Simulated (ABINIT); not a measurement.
Crystal: HgS.

```
CELL_PARAMETERS angstrom
4.14500 0.00000 0.00000
-2.07250 3.58968 0.00000
0.00000 0.00000 9.49600
ATOMIC_POSITIONS crystal
Hg 0.28020 0.28020 0.00000
Hg 0.00000 0.71980 0.33333
Hg 0.71980 0.00000 0.66667
S 0.51110 0.51110 0.50000
S 0.00000 0.48890 0.83333
S 0.48890 0.00000 0.16667
```

Measurements of this composition are mostly on another form, of space group No. 152.

Base run:

```yaml
Program: ABINIT 10.8.3 (patched build)
Functional: LDA
Potentials_or_basis: JTH PAW LDA v2.0
Cutoff: 544 eV
k_mesh: 8 × 8 × 3
Occupations: fermi-dirac, width 0.05 eV
Spin: no spin polarisation
```

Its results: band gap on the k mesh 1.29 eV, indirect (least direct gap 1.31 eV); pressure -1.5 GPa; largest force 0.129 eV/Å.

The run is repeated on the same cell with these changes: functional from LDA to PBE; potentials or basis from JTH PAW LDA v2.0 to JTH PAW PBE v2.0. What comes out?

Band gap on the k mesh 1.41 eV, indirect (least direct gap 1.44 eV); pressure 4.5 GPa; largest force 0.426 eV/Å.

Caveats: spin-orbit coupling is left out, which moves the levels of the heavy elements.

Wall-clock times with 6 atoms in the input: PBE band structure, 14 min; LDA band structure, 14 min. They ran on one thread of Arm Neoverse V2. Launch command: `abinit run.abi > log 2>&1`. This isn't a like-for-like benchmark. The hosts were shared, so the times are rough.
